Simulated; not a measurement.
## ¹²¹Sb NMR of the central transition in SbSBr

Cell: a COD entry, ions relaxed with PBE at fixed cell.

```cif
data_SbSBr
_symmetry_space_group_name_H-M 'Pnma'
_symmetry_Int_Tables_number 62
_cell_length_a 8.2600
_cell_length_b 3.9700
_cell_length_c 9.7900
_cell_angle_alpha 90.000
_cell_angle_beta 90.000
_cell_angle_gamma 90.000
loop_
_atom_site_label
_atom_site_type_symbol
_atom_site_symmetry_multiplicity
_atom_site_Wyckoff_symbol
_atom_site_fract_x
_atom_site_fract_y
_atom_site_fract_z
Sb Sb 4 c 0.1213 0.2500 0.8668
S S 4 c 0.8358 0.2500 0.9535
Br Br 4 c 0.5152 0.2500 0.1773
```

One atom of each set is listed.

All values are calculated (DFT, PBE, plane waves and PAW, scalar-relativistic, 420 eV cutoff, Γ-centred 4×7×3 k-points, Fermi–Dirac smearing 0.02 eV), not measured.

¹²¹Sb has I = 5/2 and Q = -543.0 mb (Pyykkö 2018); at 35.2 T its Larmor frequency is ν₀ = 361.0 MHz (from the bare nuclear moment; shielding lowers the observed one by a per cent or two). Only the quadrupole interaction is simulated: positions count from each site's isotropic chemical shift, and shift anisotropy, dipolar and J coupling are left out.

Simulated pattern of one Sb site (static powder, Gaussian broadening 200 kHz):

(offset (kHz), height): (-4648.7, 0), (-4460.2, 0), (-4271.8, 17), (-4083.4, 49), (-3894.9, 57), (-3706.5, 62), (-3518.1, 68), (-3329.6, 79), (-3141.2, 100), (-2952.8, 89), (-2764.3, 71), (-2575.9, 63), (-2387.4, 57), (-2199.0, 54), (-2010.6, 51), (-1822.1, 49), (-1633.7, 48), (-1445.3, 46), (-1256.8, 45), (-1068.4, 45), (-879.9, 44), (-691.5, 44), (-503.1, 44), (-314.6, 44), (-126.2, 43), (62.2, 37), (250.7, 35), (439.1, 36), (627.6, 38), (816.0, 40), (1004.4, 43), (1192.9, 47), (1381.3, 53), (1569.7, 64), (1758.2, 91), (1946.6, 88), (2135.0, 57), (2323.5, 18), (2511.9, 0), (2700.4, 0)

Task: Which |C_Q| and η does the pattern imply?

Result: The pattern spans 6498 kHz before broadening and its centre of gravity is at -1106 kHz, which fixes P_Q; the places of the horns and steps fix η. That gives P_Q = 258 MHz, |C_Q| = 257 MHz and η = 0.15. The sign of C_Q can't be read from the pattern.

Without spin–orbit coupling (the program notes it for Sb) the gradients can shift by some per cent, and by up to a factor of two, as the program warns. With these PAW files V_zz is typically within 2 to 3 % of all-electron values, but misses above 10 % occur on Sb.

The relaxation (4 steps) took 1.8 min of wall time (1.9 min of CPU time) and 0.79 GiB at its peak, on 1 thread of Arm Neoverse V1 (aarch64; 8 cores open to the job, memory cap 2.5 GiB, no GPU), a shared host with a load of 0.6 a core.
